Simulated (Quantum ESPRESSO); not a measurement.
NdAs under changes of volume

One of the cells (24.218 Å³/atom); the others are scaled copies at fixed shape and fractional positions:

```xyz
2
Lattice="3.8577 0.0000 0.0000 0.0000 3.8577 0.0000 0.0000 0.0000 3.2546" Properties=species:S:1:pos:R:3 pbc="T T T"
Nd    0.0000    0.0000    0.0000
As    1.9289    1.9289    1.6273
```

The cell comes from a database or a generator and needn't be the stable form of this composition.

```yaml
Program: Quantum ESPRESSO 7.5
Functional: PBE
Potentials_or_basis: SSSP 1.3 efficiency PBE
Cutoff: 748 eV
Density_cutoff: 5987 eV
k_mesh: 7 × 7 × 8
Occupations: fermi-dirac, width 0.05 eV
Spin: collinear spin, ferromagnetic start
Starting_moments: "[3.0, 0.0] μB"
```

```tsv
volume (Å³/atom)	energy over the lowest point (meV/atom)	pressure (GPa)	moment (μB per cell)
23.230	?	?	?
23.724	1.07	1.1	3.51
24.218	0.00	-0.2	3.52
24.712	2.63	-1.3	3.54
25.207	8.60	-2.4	3.55
```

Question: What does the run at 23.230 Å³/atom give?

Answer: Energy over the lowest point 6.20 meV/atom; pressure 2.5 GPa; moment 3.49 μB per cell.

Worked out: A Birch-Murnaghan fit of order 2 (a polynomial in V^(-2/3)) to the other rows has its minimum at 24.11 Å³/atom with B0 = V·E''(V) = 60 GPa at fixed shape and positions, which overstates the stiffness. It gives 6.23 meV/atom at 23.230 Å³/atom, against the run's 6.20, and -dE/dV = 2.4 GPa, against 2.5. A straight line through the other rows of the moment, of slope 0.0283 μB per Å³/atom, extrapolates to 3.50 μB, against the run's 3.49.

Energies are extrapolated to zero smearing.

Caveats: the magnetic or orbital state may not be the lowest; without U or exact exchange the f levels are misplaced, which can close gaps and shift moments and volumes.

Cost: 5 timed runs behind this (PBE single point; inputs of 2 atoms) took 1.8 to 2 min of wall time each (median 1.9 min), on one thread of Intel Xeon 6975P-C (Granite Rapids). Launch command: `OMP_NUM_THREADS=1 pw.x -in pw.in > pw.out`. The hosts were shared, so the times are rough.
